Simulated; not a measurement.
## How far is PAW off for NaScSe₂?

```
CELL_PARAMETERS angstrom
1.95955 1.13135 6.90267
-1.95955 1.13135 6.90267
0.00000 -2.26269 6.90267
ATOMIC_POSITIONS crystal
Na 0.00000 0.00000 0.00000
Sc 0.50000 0.50000 0.50000
Se 0.23958 0.23958 0.23958
Se 0.76042 0.76042 0.76042
```

Atoms are numbered in the order listed.

The cell is COD entry 7062019, as deposited and not checked against the literature; nothing was relaxed.

Methods: DFT, PBE, PAW with the program's default frozen-core files, scalar-relativistic; DFT, PBE, all-electron PAW with datasets made for the crystal, scalar-relativistic; DFT, PBE, all-electron LAPW, scalar-relativistic.

For PAW: a Γ-centred 7×7×7 k mesh, Fermi–Dirac smearing of 0.02 eV, cutoff 420 eV, no spin polarisation. The crystal-made all-electron datasets (AE datasets) take a cutoff of 320 eV at this cell. LAPW targets a basis error of 1 meV/atom. The runs share mesh, smearing and spin set-up. Plane-wave (PAW) pressures include the program's estimate of the Pulay term.

Stress and pressure are positive in compression.

Levels count from the top of the valence band.

```csv
quantity,PAW,AE datasets,LAPW
pressure (GPa),1.01,1.02,1.02
"force on Se3, z (eV/Å)",0.061,0.061,0.060
band gap (eV),1.269,1.268,1.268
highest filled level at S2 (eV),-1.606,-1.606,-1.606
lowest empty level at S2 (eV),2.245,2.246,2.246
highest filled level at S0 (eV),-1.606,-1.606,-1.606
lowest empty level at S0 (eV),2.245,2.246,2.246
highest filled level at L (eV),-1.171,-1.170,-1.170
lowest empty level at L (eV),1.544,1.544,1.544
field gradient Vzz at Na1 (10²¹ V/m²),-0.25,-0.26,–
field gradient Vzz at Se3 (10²¹ V/m²),-0.10,-0.11,–
```

PAW's pressure differs from the LAPW value by about 0.01 GPa or less.

Time and hardware: 3 timed runs behind this (inputs of 4 atoms) needed 35 to 63 s of wall time each, on one thread of Arm Neoverse V2. Launch command: `dft run input.yaml --threads 1 --pin off --max-ram 4096MiB --backend cpu --events-out ev --progress --plain --runs-dir out`. The hosts were shared, so the times are rough. The program was a development build.
